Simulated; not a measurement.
MnIr:

```
CELL_PARAMETERS angstrom
2.72590 0.00000 0.00000
0.00000 2.72590 0.00000
0.00000 0.00000 3.64300
ATOMIC_POSITIONS crystal
Ir 0.00000 0.00000 0.00000
Mn 0.50000 0.50000 0.50000
```

Base run:

| Item | Value |
| --- | --- |
| Program | unnamed code |
| Functional | PBE |
| Potentials or basis | all-electron LAPW, scalar-relativistic |
| Cutoff | 280 eV (chosen from the basis error) |
| Basis error allowed | 0.001 eV/atom |
| k mesh | 10 × 10 × 7 |
| Occupations | fermi-dirac, width 0.05 eV |
| Spin | collinear spin, ferromagnetic start |
| Starting moments | [-1.15, 2.25] μB |
| Fixed moment | 1.1 μB |

Its results: pressure -13.1 GPa; site moments Ir -0.21; Mn +1.32 μB.

Question: The run is repeated on the same cell with these changes: fixed moment from 1.1 μB to 4.6 μB; moments at the start from [-1.15, 2.25] to [0.6, 4.0]. What comes out?

Answer: Pressure 19.6 GPa; site moments Ir +0.79; Mn +3.69 μB.

Caveats: the total moment is fixed, so each spin has its own Fermi level.

Time and hardware: of two timed runs behind this (PBE single point; inputs of 2 atoms), the shorter needed 73 s of wall time and the longer 85 s, on 2 threads of Intel Xeon at 2.5 GHz (Skylake/Cascade Lake). The hosts were shared, and the program was a development build.
